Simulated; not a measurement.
Runs of the program on Li2Se. It takes space group Fm-3m (No. 225, cubic). Conventional cell: a = 6.005 Å, b = 6.005 Å, c = 6.005 Å, α = 90.00°, β = 90.00°, γ = 90.00°. Se (site symmetry m-3m) has 8 Li at 2.60 Å as nearest neighbours. Li (site symmetry -43m) has 4 Se at 2.60 Å as nearest neighbours.

```csv
task,level,cutoff (eV),basis error allowed,gap on the mesh (eV),pressure (GPa)
single point,PBEsol,167,0.001 eV/atom,2.84,-1.0
band structure,PBE,150,0.002 eV/atom,2.98,(a)
band structure,LDA,151,0.002 eV/atom,2.81,-2.6
band structure,PBEsol,151,0.002 eV/atom,2.84,-1.0
```

Alike in all rows: potentials or basis all-electron LAPW, scalar-relativistic; no spin polarisation; cell as given; k mesh 8 × 8 × 8; smearing fermi-dirac 0.05 eV.

**Question.** Estimate the missing entries.

**Answer.** (a) 0.0.

A k mesh can miss the band edges, and the runs leave out spin-orbit coupling on Se.

Not every run made on this cell is shown here.

Run times: 4 timed runs behind this (inputs of 3 atoms) needed 2.3 to 3.8 s of wall time each, on 2 threads of Arm Neoverse V2 or Intel Xeon Platinum 8375C (Ice Lake). The hosts were shared, so the times are rough. The program was a development build.
